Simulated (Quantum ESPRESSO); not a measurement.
TiPbO3:

```
Pb Ti O
1.0
     3.96905    0.00000    0.00000
     0.00000    3.96905    0.00000
     0.00000    0.00000    3.96905
Pb Ti O
1 1 3
Cartesian
  0.0000 0.0000 0.0000
  1.9845 1.9845 1.9845
  0.0000 1.9845 1.9845
  1.9845 1.9845 0.0000
  1.9845 0.0000 1.9845
```

Measurements of this composition are mostly on another form, of space group No. 99.

```yaml
Program: Quantum ESPRESSO 7.5
Task: phonons
Functional: PBE
Dispersion: D2
Potentials_or_basis: PseudoDojo 0.4.1 SR PBE standard
Cutoff: 1143 eV
Density_cutoff: 4572 eV
k_mesh: 6 × 6 × 6, shifted
Occupations: fermi-dirac, width 0.05 eV
Spin: no spin polarisation
Mixing_beta: 0.5
Most_SCF_iterations: 120
SCF_threshold: 1e-09 Ry
```

The cell and the atoms were relaxed first, to 12.45 Å³/atom (a = 3.963 Å, b = 3.963 Å, c = 3.963 Å, α = 90.00°, β = 90.00°, γ = 90.00°), and the response was taken there.

The first run showed a gap, so the response started from a second, tighter run with fixed occupations.

Problem. Which optical modes does the crystal have at the zone centre, and which show in infrared and Raman spectra?

Solution. The optical modes are 3T1u + T2u. Infrared active: 3T1u. None is Raman active.

Optical modes at Γ, degenerate ones joined, polar ones without the macroscopic field:
| cm⁻¹ | components | symmetry | active in | IR intensity, summed ((D/Å)²/amu) |
| --- | --- | --- | --- | --- |
| 187i | 3 | T1u | IR | 260.49 |
| 99 | 3 | T1u | IR | 5.42 |
| 229 | 3 | T2u | silent | 0.00 |
| 470 | 3 | T1u | IR | 23.00 |

Zone-centre frequencies without and with the macroscopic field along z (cm⁻¹):
|  | optical modes in rising order |
| --- | --- |
| without | 187i 187i 187i 99 99 99 229 229 229 470 470 470 |
| with the field | 187i 187i 93 99 99 229 229 229 422 470 470 636 |

Born effective charge tensors (e):
atom 1, Pb
```
3.84 0.00 0.00
0.00 3.84 0.00
0.00 0.00 3.84
```
atom 2, Ti
```
7.22 0.00 0.00
0.00 7.22 0.00
0.00 0.00 7.22
```
atom 3, O
```
-5.93  0.00  0.00
 0.00 -2.55  0.00
 0.00  0.00 -2.55
```
atom 4, O
```
-2.55  0.00  0.00
 0.00 -2.55  0.00
 0.00  0.00 -5.93
```
atom 5, O
```
-2.55  0.00  0.00
 0.00 -5.93  0.00
 0.00  0.00 -2.55
```

Caveat: some modes are imaginary.

The PBE+D2 phonon run behind this took 26 min (wall time) on one thread of Arm Neoverse V1. The host was shared with other jobs.
